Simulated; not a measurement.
The system is CrIr3.

```xyz
4
Lattice="3.8141 0.0000 0.0000 0.0000 3.8141 0.0000 0.0000 0.0000 3.8141" Properties=species:S:1:pos:R:3 pbc="T T T"
Ir    1.9071    0.0000    1.9071
Ir    1.9071    1.9071    0.0000
Ir    0.0000    1.9071    1.9071
Cr    0.0000    0.0000    0.0000
```

The cell comes from a database or a generator and needn't be the stable form of this composition.

- Program: an electronic-structure code
- Task: single point
- Functional: PBE
- Potentials or basis: built-in PAW
- Cutoff: 420 eV (not typed: the program's choice for these potentials)
- k mesh: 7 × 7 × 7
- Occupations: fermi-dirac, width 0.05 eV
- Spin: collinear spin, ferromagnetic start
- Starting moments: [0.6, 0.6, 0.6, 3.0] μB

On this cell: pressure 1.3 GPa; largest force zero by symmetry; net moment 1.10 μB per cell; site moments Ir -0.21; Cr +1.70 μB; band gap on the k mesh none (metal or under the smearing width).

The same run follows on a disturbed copy (atoms moved at random, drawn with an rms of 0.05 Å):

```
CELL_PARAMETERS angstrom
3.81414 0.00000 0.00000
0.00000 3.81414 0.00000
0.00000 0.00000 3.81414
ATOMIC_POSITIONS crystal
Ir 0.50083 0.00218 0.48368
Ir 0.50673 0.50941 0.00122
Ir 0.98840 0.50055 0.49988
Cr 0.99692 0.01483 0.00499
```

Q: What changes?

A: The energy (extrapolated to zero smearing) moves by +14.6 meV/atom; pressure 2.1 GPa; largest force 0.882 eV/Å; net moment 1.10 μB per cell; site moments Ir -0.19, -0.20; Cr +1.66 μB; band gap on the k mesh none (metal or under the smearing width).

Forces on the atoms (eV/Å):
```
Ir  -0.307  0.267  0.662
Ir  -0.557 -0.209 -0.449
Ir   0.864  0.175 -0.022
Cr   0.000 -0.233 -0.190
```

Stress tensor (GPa, compression positive):
```
 1.89 -0.01 -0.01
-0.01  2.10  0.59
-0.01  0.59  2.32
```

Caveats: the starting moments weren't kept.

Timing: of two timed runs behind this (PBE single point; inputs of 4 atoms), the shorter took 4.8 s of wall time and the longer 59 s, on 2 threads of Arm Neoverse V2. Launch command: `dft run input.yaml --threads 2 --pin off --max-ram 5120MiB --backend cpu --events-out ev --progress --plain --runs-dir out`. The hosts were shared, and the program was a development build.
